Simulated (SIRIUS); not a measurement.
SiF4:

```
Si F
1.0
    -2.67526    2.67036    2.71876
     2.70237   -2.65545    2.73097
     2.67801    2.65820   -2.70385
Si F
1 4
Direct
  0.01900 0.00634 0.97946
  0.32750 0.34149 0.32796
  0.64654 0.99518 0.99543
  0.99511 0.94608 0.63028
  0.01185 0.71091 0.06687
```

The cell isn't the ideal one: all atoms moved at random.

Program: SIRIUS 7.12.0. Alike in all runs: task single point; potentials or basis PseudoDojo 0.4.1 PBE standard (scalar relativistic); no spin polarisation; cell all atoms moved at random; k mesh 3 × 3 × 3; cutoff (eV) 1152; smearing fermi-dirac 0.05 eV; the mesh is coarse, so values aren't converged.

Question: Order these runs on this cell by their band gap on the k mesh, lowest first.
A. level PBEsol
B. level B97-D
C. level revPBE
D. level LDA

Answer: D (6.50 eV), A (6.75 eV), C (7.03 eV), B (7.27 eV).

Caveats: all runs use coarse meshes; an odd mesh through Γ misses points on the zone boundary, where band edges often lie.

Timing: 4 timed runs behind this (inputs of 5 atoms) took 38 to 40 s of wall time each, on 4 threads of Intel Xeon Platinum 8175M (Skylake/Cascade Lake). Among them: LDA single point, 38 s; PBEsol single point, 40 s. Each time covers all that its run computed. The hosts were shared with other jobs.
